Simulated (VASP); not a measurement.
# NbSeN (P4/nmm) in VASP: settings compared, part 2 of 2

VASP 6.6.1. Earlier steps stand in the parts before.

## 4. Single point, vdW-DF-cx, spin-orbit coupling, no magnetisation (cell strained at random at fixed volume)

Contents of INCAR:

```
AGGAC = 0.0
ALGO = Normal
EDIFF = 1E-6
ENCUT = 520
GGA = CX
GGA_COMPAT = False
ISIF = 2
ISMEAR = 0
LASPH = True
LCHARG = False
LMAXMIX = 4
LORBIT = 11
LREAL = False
LSORBIT = True
LUSE_VDW = True
LWAVE = False
MAGMOM = 0 0 0 0 0 0 0 0 0 0 0 0 0 0 0 0 0 0
NBANDS = 64
NELM = 100
PREC = Accurate
SIGMA = 0.1
```

Contents of KPOINTS:

```
k-points
0
Gamma
  5 5 3
```

Contents of POSCAR:

```
NbSeN
1.0
    3.6119190000      0.0058900000      0.0179680000
    0.0058900000      3.7318330000      0.0147970000
    0.0312060000      0.0256980000      6.3822990000
Nb Se N
2 2 2
Direct
    0.0000000000      0.5000000000      0.8269710000
    0.5000000000      0.0000000000      0.1730290000
    0.0000000000      0.5000000000      0.3814760000
    0.5000000000      0.0000000000      0.6185240000
    0.0000000000      0.0000000000      0.0000000000
    0.5000000000      0.5000000000      0.0000000000
```

Potentials or basis: VASP PAW PBE potentials, release 64 (Nb_sv, Se, N).

Started as:

```
$ cat potpaw_PBE.64/Nb_sv/POTCAR potpaw_PBE.64/Se/POTCAR potpaw_PBE.64/N/POTCAR > POTCAR
$ mpirun -np 1 vasp_ncl > vasp.out
```

OUTCAR:

```text
EDIFF = 1E-6
   ENCUT = 520
   GGA = CX
   ISIF = 2
   ISMEAR = 0
   LASPH = True
   LORBIT = 11
   LREAL = False
   LSORBIT = True
   NELM = 100
   PREC = Accurate

 ion  position               nearest neighbor table
   1  0.000  0.500  0.827-   6 2.11   6 2.13   5 2.16   5 2.18   3 2.84   4 2.91   4 2.91   4 2.92

   2  0.500  0.000  0.173-   5 2.11   5 2.13   6 2.16   6 2.18   4 2.84   3 2.91   3 2.91   3 2.92

   3  0.000  0.500  0.381-   1 2.84   2 2.91   2 2.91   2 2.92
   4  0.500  0.000  0.619-   2 2.84   1 2.91   1 2.91   1 2.92
   5  0.000  0.000  0.000-   2 2.11   2 2.13   1 2.16   1 2.18
   6  0.500  0.500  0.000-   1 2.11   1 2.13   2 2.16   2 2.18

  LATTYP: Found a triclinic cell.
 ALAT       =     3.6119684943
 B/A-ratio  =     1.4355555527
 C/A-ratio  =     1.7670217874
 COS(alpha) =     0.0011185919
 COS(beta)  =     0.0098703343
 COS(gamma) =     0.6942706932

  Lattice vectors:

 A1 = (  -3.6119190000,  -0.0058900000,  -0.0179680000)
 A2 = (  -3.6060290000,   3.7259430000,  -0.0031710000)
 A3 = (  -0.0312060000,  -0.0256980000,  -6.3822990000)

Analysis of symmetry for initial positions (statically):
=====================================================================
 Subroutine PRICEL returns:
 Original cell was already a primitive cell.

 Routine SETGRP: Setting up the symmetry group for a
 triclinic supercell.

 Subroutine GETGRP returns: Found  2 space group operations
 (whereof  1 operations were pure point group operations)
 out of a pool of  2 trial point group operations.

The static configuration has the point symmetry C_1 .
 The point group associated with its full space group is S_2 .

Analysis of symmetry for dynamics (positions and initial velocities):
=====================================================================
 Subroutine PRICEL returns:
 Original cell was already a primitive cell.

 Routine SETGRP: Setting up the symmetry group for a
 triclinic supercell.

 Subroutine GETGRP returns: Found  2 space group operations
 (whereof  1 operations were pure point group operations)
[... 1732 lines left out ...]

  FREE ENERGIE OF THE ION-ELECTRON SYSTEM (eV)
  ---------------------------------------------------
  free  energy   TOTEN  =       -38.5249839456 eV

  energy  without entropy=      -38.5224772545  energy(sigma->0) =      -38.52373060

Total vdW correction in eV:      6.0933715

 Spin-Orbit-Coupling matrix elements

 Ion:    1  E_soc:     -0.1666194
 l=   1
     0.0000000    -0.0260797    -0.0262636
    -0.0260797     0.0000000    -0.0261216
    -0.0262636    -0.0261216     0.0000000
 l=   2
     0.0000000    -0.0003321     0.0000000    -0.0003371    -0.0011349
    -0.0003321     0.0000000    -0.0010046    -0.0004023    -0.0002977
     0.0000000    -0.0010046     0.0000000    -0.0010369     0.0000000
    -0.0003371    -0.0004023    -0.0010369     0.0000000    -0.0002990
    -0.0011349    -0.0002977     0.0000000    -0.0002990     0.0000000
 l=   3
     0.0000000     0.0000000     0.0000000     0.0000000     0.0000000     0.0000000     0.0000000
     0.0000000     0.0000000     0.0000000     0.0000000     0.0000000     0.0000000     0.0000000
     0.0000000     0.0000000     0.0000000     0.0000000     0.0000000     0.0000000     0.0000000
     0.0000000     0.0000000     0.0000000     0.0000000     0.0000000     0.0000000     0.0000000
[... 89 lines left out ...]
 l=   2
     0.0000000     0.0000000     0.0000000     0.0000000     0.0000000
     0.0000000     0.0000000     0.0000000     0.0000000     0.0000000
     0.0000000     0.0000000     0.0000000     0.0000000     0.0000000
     0.0000000     0.0000000     0.0000000     0.0000000     0.0000000
     0.0000000     0.0000000     0.0000000     0.0000000     0.0000000
 l=   3
     0.0000000     0.0000000     0.0000000     0.0000000     0.0000000     0.0000000     0.0000000
     0.0000000     0.0000000     0.0000000     0.0000000     0.0000000     0.0000000     0.0000000
     0.0000000     0.0000000     0.0000000     0.0000000     0.0000000     0.0000000     0.0000000
     0.0000000     0.0000000     0.0000000     0.0000000     0.0000000     0.0000000     0.0000000
     0.0000000     0.0000000     0.0000000     0.0000000     0.0000000     0.0000000     0.0000000
     0.0000000     0.0000000     0.0000000     0.0000000     0.0000000     0.0000000     0.0000000
     0.0000000     0.0000000     0.0000000     0.0000000     0.0000000     0.0000000     0.0000000

 total charge

# of ion       s       p       d       tot
------------------------------------------
    1        2.167   6.030   2.239  10.436
    2        2.167   6.030   2.239  10.436
    3        1.487   2.308   0.051   3.846
    4        1.487   2.308   0.051   3.846
    5        1.250   2.472   0.000   3.723
    6        1.250   2.472   0.000   3.723
--------------------------------------------------
tot          9.808  21.622   4.580  36.009

 magnetization (x)

# of ion       s       p       d       tot
------------------------------------------
    1       -0.000   0.000  -0.000  -0.000
    2       -0.000   0.000  -0.000  -0.000
    3       -0.000  -0.000   0.000  -0.000
    4       -0.000  -0.000   0.000  -0.000
    5       -0.000  -0.000   0.000  -0.000
    6       -0.000  -0.000   0.000  -0.000
--------------------------------------------------
tot         -0.000  -0.000  -0.000  -0.000

 magnetization (y)

# of ion       s       p       d       tot
------------------------------------------
    1       -0.000   0.000  -0.000   0.000
    2       -0.000   0.000  -0.000   0.000
    3       -0.000   0.000  -0.000   0.000
    4       -0.000   0.000  -0.000   0.000
    5       -0.000  -0.000   0.000  -0.000
    6       -0.000  -0.000   0.000  -0.000
--------------------------------------------------
tot         -0.000  -0.000  -0.000  -0.000

 magnetization (z)

# of ion       s       p       d       tot
------------------------------------------
    1       -0.000  -0.000  -0.000  -0.000
    2       -0.000  -0.000  -0.000  -0.000
    3       -0.000   0.000   0.000   0.000
    4       -0.000   0.000   0.000   0.000
    5       -0.000   0.000   0.000   0.000
    6       -0.000   0.000   0.000   0.000
--------------------------------------------------
tot         -0.000   0.000  -0.000  -0.000
```

It took 9.4 min on 1 thread of Intel Xeon Platinum 8259CL at 2.50GHz (Skylake/Cascade Lake), shared host; peak memory 0.84 GiB.

Results:

| Quantity | Value |
| --- | --- |
| Free energy | -38.5250 eV |
| Pressure | -7.3 GPa |
| Largest force | 0.530 eV/Å |
| Valence electrons inside the program's atomic spheres | Nb 10.44; Se 3.85; N 3.72 |

Forces on the atoms (eV/Å):
```
Nb   0.051  0.049  0.525
Nb  -0.051 -0.049 -0.525
Se   0.042  0.040 -0.129
Se  -0.042 -0.040  0.129
N    0.066 -0.039 -0.129
N   -0.066  0.039  0.129
```

Caveat: the PAW data sets were made with another functional, which shifts forces and pressure a little.
